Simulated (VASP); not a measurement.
# Settings for GaP: settings of on-the-fly training

GaP, F-43m (no. 216), 24 atoms in the cell. PBE, machine-learned force field (on-the-fly training and refit); PAW potentials Ga, P (PBE set). VASP 6.6.1.

Wanted: force error on fresh DFT frames within 15 %.

Atoms in the training cell: 24; Temperature the field is meant for (K): 700.

The series start from Rule for the threshold: ML_ICRITERIA=1; Ensemble: NpT ramp; ML_MB_MIN: 3. Each series keeps the choices made before it, and each single choice may use up half of a tolerance. Times cover all steps of a run.

## Rule for the threshold

| Rule for the threshold | Force error on fresh DFT frames (meV/Å) | Time (s) |
|---|---|---|
| ML_ICRITERIA=1 | 33.93 | 1161 |
| ML_ICRITERIA=2 ML_CX=0.2 | 38.7 | 1724 |
| ML_ICRITERIA=0 ML_CTIFOR=0.02 | ran out of time | 2402 |
| ML_ICRITERIA=0 ML_CTIFOR=0.05 | 34.62 | 515 |
| ML_CALGO=1 | 104.4 | 72 |

## Ensemble

| Ensemble | Force error on fresh DFT frames (meV/Å) | Time (s) |
|---|---|---|
| NpT ramp | 34.62 | 515 |
| NVT ramp | ran out of time | 2402 |
| NVT at the target | 92.5 | 1954 |

## Question

For each series: keep the first row unless others stay within half of the tolerance and take at least 30 % less time, and then take the fastest.

## Answer

- Rule for the threshold: ML_ICRITERIA=0 ML_CTIFOR=0.05
- Ensemble: NpT ramp

A joint check of all choices isn't shown.

## The input

INCAR.step1:
```
PREC = Normal
ENCUT = 340
EDIFF = 1E-6
ISMEAR = 0
SIGMA = 0.05
ALGO = Normal
LREAL = Auto
LASPH = T
NELM = 80
NELMIN = 4
LWAVE = F
LCHARG = F
GGA = PE
KPAR = 4
NCORE = 2
IBRION = 0
NSW = 2000
POTIM = 2
TEBEG = 210
TEEND = 910
ISYM = 0
MDALGO = 3
LANGEVIN_GAMMA = 10 10
ISIF = 3
RANDOM_SEED = 99 0 0
LANGEVIN_GAMMA_L = 5
PMASS = 100
ML_LMLFF = T
ML_MODE = train
NWRITE = 0
ML_MCONF = 600
ML_MB = 1200
ML_ICRITERIA = 0
ML_CTIFOR = 0.05
ML_MB_MIN = 3
```

INCAR.step2:
```
ML_LMLFF = T
ML_MODE = refit
LWAVE = F
LCHARG = F
```

INCAR.step3:
```
ML_LMLFF = T
ML_MODE = run
LWAVE = F
LCHARG = F
IBRION = 11
ISIF = 2
NSW = 14
ISYM = 0
ML_IERR = 1
ML_OUTPUT_MODE = 1
```

KPOINTS.step1:
```
k-points
0
Monkhorst-Pack
  2 2 2
```

KPOINTS.step2:
```
k-points
0
Gamma
  1 1 1
```

POSCAR.step1:
```
GaP
1.0
    0.000000000000      5.450500000000      5.450500000000
    5.450500000000      0.000000000000      5.450500000000
    8.175750000000      8.175750000000      0.000000000000
Ga P
12 12
Direct
   -0.004242487070      0.001508481506     -0.006890849642
    0.004542561382     -0.003334895304      0.338642150367
    0.002843478961      0.005398837568      0.659011686619
   -0.014284980815      0.500708296137      0.011525109560
    0.015197688661      0.487035674595      0.334943722964
    0.002670650451      0.484524366812      0.664272005433
    0.496851493803     -0.004703764659     -0.001482361419
    0.493362650948      0.000148792868      0.337295258835
    0.493269575869     -0.011356247236      0.677243738547
    0.495061889068      0.503031989752     -0.003905411458
    0.507002422162      0.492580525373      0.328816894031
    0.493726562235      0.501912109478      0.663158460386
    0.374784822794      0.377689655501      0.240197877698
    0.391491516530      0.366396798184      0.580927530190
    0.381430028076      0.356442094178      0.914377074202
    0.364113723425      0.863997314591      0.257577723148
    0.380171817398      0.880418042599      0.578008269225
    0.379516187191      0.858386139975      0.919072199598
    0.880171354994      0.385776517189      0.240384385469
    0.888790124477      0.368276196547      0.591985857742
    0.871637438437      0.371684882056      0.925077957943
    0.880635445643      0.864999258346      0.256153238001
    0.877197193842      0.879509161460      0.581712783178
    0.877503962656      0.875164211956      0.913879208451
```

POSCAR.step2:
```
GaP
1.0
    0.0000000000      5.4505000000      5.4505000000
    5.4505000000      0.0000000000      5.4505000000
    8.1757500000      8.1757500000      0.0000000000
Ga P
12 12
Direct
    0.0000000000      0.0000000000      0.0000000000
    0.0000000000      0.0000000000      0.3333333333
    0.0000000000      0.0000000000      0.6666666667
    0.0000000000      0.5000000000      0.0000000000
    0.0000000000      0.5000000000      0.3333333333
    0.0000000000      0.5000000000      0.6666666667
    0.5000000000      0.0000000000      0.0000000000
    0.5000000000      0.0000000000      0.3333333333
    0.5000000000      0.0000000000      0.6666666667
    0.5000000000      0.5000000000      0.0000000000
    0.5000000000      0.5000000000      0.3333333333
    0.5000000000      0.5000000000      0.6666666667
    0.3750000000      0.3750000000      0.2500000000
    0.3750000000      0.3750000000      0.5833333333
    0.3750000000      0.3750000000      0.9166666667
    0.3750000000      0.8750000000      0.2500000000
    0.3750000000      0.8750000000      0.5833333333
    0.3750000000      0.8750000000      0.9166666667
    0.8750000000      0.3750000000      0.2500000000
    0.8750000000      0.3750000000      0.5833333333
    0.8750000000      0.3750000000      0.9166666667
    0.8750000000      0.8750000000      0.2500000000
    0.8750000000      0.8750000000      0.5833333333
    0.8750000000      0.8750000000      0.9166666667
```

POSCAR.step3:
```
GaP
1.0
    0.000000000000      5.561283000000      5.561283000000
    5.561283000000      0.000000000000      5.561283000000
    8.341924000000      8.341924000000      0.000000000000
Ga P
12 12
Direct
   -0.052362550000      0.094560780000     -0.020463780000
   -0.056271880000      0.044857030000      0.309644000000
   -0.055395100000      0.078728940000      0.649941760000
   -0.058313560000      0.595250370000     -0.016270500000
   -0.030493600000      0.545963810000      0.286490760000
   -0.070183150000      0.573596480000      0.648689800000
    0.440547750000      0.085012150000      0.003642820000
    0.438657050000      0.080559530000      0.325862380000
    0.467370200000      0.047387150000      0.663198010000
    0.455081600000      0.553613820000     -0.007823850000
    0.426762520000      0.575932060000      0.328058390000
    0.433468540000      0.552963600000      0.662734060000
    0.346577060000      0.431776710000      0.231895560000
    0.297160120000      0.459693920000      0.579106950000
    0.318301220000      0.438024800000      0.910711530000
    0.302672770000      0.945838400000      0.247853530000
    0.332247320000      0.932325330000      0.571238600000
    0.331079580000      0.966272990000      0.915557620000
    0.799228370000      0.430295660000      0.248885410000
    0.809958220000      0.459979690000      0.552257270000
    0.831967130000      0.460217920000      0.889741780000
    0.828486550000      0.906634250000      0.228489690000
    0.842922020000      0.937274560000      0.557562560000
    0.826329840000      0.966721800000      0.894226250000
```

POSCAR.test:
```
 -0.100961940000    0.076115300000   -0.018068020000
 -0.080309480000    0.105592580000    0.323914440000
 -0.103005800000    0.061336810000    0.678995190000
 -0.107264860000    0.564652650000    0.023863480000
 -0.088581800000    0.574254000000    0.341056300000
 -0.079512350000    0.544766080000    0.692062110000
  0.376696920000    0.055219280000    0.022311150000
  0.395500290000    0.039639210000    0.383082200000
  0.432187270000    0.066748740000    0.657001400000
  0.393070140000    0.553280740000    0.027801150000
  0.358365090000    0.563188230000    0.376284040000
  0.446149410000    0.528402040000    0.681833960000
  0.304481540000    0.399063540000    0.285768600000
  0.285667730000    0.435089280000    0.613182930000
  0.273294490000    0.444109520000    0.929847410000
  0.294212610000    0.959662510000    0.252448180000
  0.286730360000    0.891960210000    0.616242270000
  0.259137810000    0.968153910000    0.912546550000
  0.743578560000    0.469097440000    0.287252480000
  0.802643770000    0.422948900000    0.602548220000
  0.759987220000    0.451314370000    0.931613880000
  0.782466490000    0.961401530000    0.255319580000
  0.797412250000    0.911838940000    0.588528290000
  0.772589520000    0.946941610000    0.914256920000

 -0.094034480000    0.066896590000    0.005809920000
 -0.099556010000    0.050834430000    0.339000300000
 -0.061578610000    0.048028770000    0.679698260000
 -0.084345510000    0.546957740000   -0.000395270000
 -0.098958270000    0.545672400000    0.321879650000
 -0.077514470000    0.512880100000    0.680333780000
  0.443350680000    0.033240560000   -0.022802060000
  0.416384810000    0.036384500000    0.342518140000
  0.427575890000    0.010056570000    0.674729900000
  0.374959560000    0.574014190000    0.008933970000
  0.352167630000    0.578000630000    0.341154590000
  0.397457390000    0.518991200000    0.687264890000
  0.270319100000    0.421936540000    0.255647130000
  0.314990980000    0.376919450000    0.583061480000
  0.276608380000    0.403282600000    0.935097620000
  0.274061760000    0.939007640000    0.254088040000
  0.312628710000    0.888084380000    0.598788710000
  0.265093800000    0.960691370000    0.919440670000
  0.745384010000    0.450431720000    0.252145300000
  0.767817210000    0.446500010000    0.575610690000
  0.757450090000    0.426380790000    0.933566590000
  0.797962440000    0.899995500000    0.259626380000
  0.795905010000    0.888411150000    0.618109450000
  0.806431670000    0.920288370000    0.930769320000

 -0.054996190000    0.010388520000    0.024236300000
 -0.051482970000   -0.043798750000    0.370710610000
 -0.096187070000   -0.010420660000    0.732759880000
  0.003677970000    0.488323670000    0.027618090000
 -0.043672410000    0.489235970000    0.367349630000
 -0.076314530000    0.514467450000    0.672764540000
  0.441200570000   -0.040567780000    0.038746240000
  0.429752790000   -0.030108390000    0.374887510000
  0.413007540000    0.008499590000    0.696397690000
  0.496418260000    0.455945300000    0.017243100000
  0.480650960000    0.465886140000    0.337240820000
  0.434580660000    0.501839830000    0.676324260000
  0.332307760000    0.342059420000    0.272334370000
  0.303302600000    0.388272650000    0.600861520000
  0.372912460000    0.345775870000    0.923546250000
  0.322660410000    0.837744450000    0.281596850000
  0.294167760000    0.868767070000    0.630601100000
  0.301345710000    0.834687870000    0.961966970000
  0.871053020000    0.332893560000    0.271859720000
  0.797095290000    0.355345550000    0.607817540000
  0.866757650000    0.372215110000    0.936304870000
  0.794104110000    0.867541470000    0.276570220000
  0.798080880000    0.864348590000    0.625350410000
  0.824132940000    0.844415730000    0.965418230000

 -0.082615160000   -0.026679830000    0.016421810000
 -0.107419020000    0.012727340000    0.365434810000
 -0.067762060000   -0.016883320000    0.706733530000
 -0.043208900000    0.514795470000   -0.003164310000
 -0.076466390000    0.505624350000    0.339860510000
 -0.067379940000    0.507959380000    0.699484220000
  0.390229110000   -0.049474510000    0.055760490000
  0.410504100000    0.032164340000    0.365157460000
  0.417104240000   -0.004673060000    0.720963700000
  0.470802910000    0.443836550000    0.030455410000
  0.437812140000    0.509662150000    0.383421310000
  0.483943620000    0.496061250000    0.703622390000
  0.312803250000    0.393875020000    0.269608980000
  0.316591060000    0.345035020000    0.640038770000
  0.292989510000    0.361081080000    0.953955330000
  0.277856270000    0.870072570000    0.300257210000
  0.295903210000    0.858436860000    0.618856460000
  0.325539850000    0.795940860000    0.956310290000
  0.822653820000    0.384159660000    0.247477370000
  0.856655820000    0.348152400000    0.605555600000
  0.827457280000    0.349340190000    0.947142640000
  0.763611320000    0.881929440000    0.274526480000
  0.786807740000    0.908700750000    0.608123330000
  0.753671230000    0.873320610000    0.947369780000

 -0.125181800000    0.040198810000    0.036488120000
 -0.156964760000    0.025003740000    0.368626240000
 -0.139288300000    0.013672540000    0.705294010000
 -0.113161530000    0.535354510000    0.017221480000
 -0.162660160000    0.515095330000    0.380635540000
 -0.131093330000    0.539863550000    0.704224500000
  0.385488300000    0.018000660000    0.053604970000
  0.320341050000    0.007149130000    0.391615210000
  0.370564900000    0.002894220000    0.708462100000
  0.345873510000    0.550264950000    0.046156170000
  0.397197240000    0.512626100000    0.334575070000
  0.405213800000    0.485495550000    0.698724610000
  0.200030740000    0.389990880000    0.308102160000
  0.269307530000    0.392254160000    0.619065910000
  0.271479020000    0.368348380000    0.965160100000
  0.200707870000    0.933510460000    0.287261530000
  0.253179060000    0.851575580000    0.640403070000
 [... further structures ...]
```

Commands (each step's output is kept before the next begins):
```
cat potpaw_PBE.64/Ga/POTCAR potpaw_PBE.64/P/POTCAR > POTCAR
# POSCAR: the crystal's sites, moved at random by about 0.06 A along each axis
cp INCAR.step1 INCAR
cp KPOINTS.step1 KPOINTS
cp POSCAR.step1 POSCAR
mpirun -np 8 vasp_std > vasp.out
cp ML_ABN ML_AB
cp INCAR.step2 INCAR
cp KPOINTS.step2 KPOINTS
cp POSCAR.step2 POSCAR
mpirun -np 8 vasp_gam > vasp.out
cp ML_FFN ML_FF
# POSCAR.test: 13 further structures after the one in POSCAR, taken evenly from XDATCAR of a force-field run
cp INCAR.step3 INCAR
cp POSCAR.step3 POSCAR
mpirun -np 8 vasp_gam < POSCAR.test > vasp.out
```

Limits: The test rests on 14 frames at one temperature; the test cell has the volume that a training at zero pressure met near that temperature, so trainings at fixed volume, where shown, are tested outside theirs.

The chosen input took VASP 6.6.1 515 s on 8 cores (Intel Xeon Platinum 8488C (Sapphire Rapids)), a shared host.

## An input that fails: error output thinned in training

What the run shows: ERROR: ML_ESTBLOCK=1 must be set for ML_MODE/=run.

Changes against the starting input:
```
+ ML_IERR = 20
```
